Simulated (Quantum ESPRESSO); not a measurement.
CrCuO2:

```
CELL_PARAMETERS angstrom
1.48670 0.85835 5.70000
-1.48670 0.85835 5.70000
0.00000 -1.71669 5.70000
ATOMIC_POSITIONS crystal
Cu 0.00000 0.00000 0.00000
Cr 0.50000 0.50000 0.50000
O 0.89208 0.89208 0.89208
O 0.10792 0.10792 0.10792
```

Base run:

```yaml
Program: Quantum ESPRESSO 7.5
Functional: PBE
Potentials_or_basis: PseudoDojo 0.4.1 SR PBE standard
Cutoff: 1279 eV
Density_cutoff: 5116 eV
k_mesh: 8 × 8 × 8
Occupations: fermi-dirac, width 0.05 eV
Spin: collinear spin, ferromagnetic start
Starting_moments: "[0.6, 3.0, 0.0, 0.0] μB"
```

Its results: band gap on the k mesh 1.23 eV, indirect (least direct gap 1.47 eV); net moment 3.00 μB per cell; site moments Cu +0.01; Cr +2.42; O -0.00 μB; largest force 0.048 eV/Å.

**Question.** The run is repeated on the same cell with these changes: functional from PBE to LDA; potentials or basis from PseudoDojo 0.4.1 SR PBE standard to PseudoDojo 0.4.1 SR LDA standard. What comes out?

**Answer.** Band gap on the k mesh 0.86 eV, indirect (least direct gap 1.13 eV); net moment 3.00 μB per cell; site moments Cu +0.01; Cr +2.40; O -0.00 μB; largest force 0.106 eV/Å.

Caveats: only a ferromagnetic start was run, and an antiferromagnetic order may lie lower in energy.

Wall-clock times with 4 atoms in the input: PBE band structure, 26 min on one thread of Arm Neoverse V2; LDA band structure, 32 min on one thread of Arm Neoverse V1. This isn't a like-for-like benchmark. The hosts were shared with other jobs.
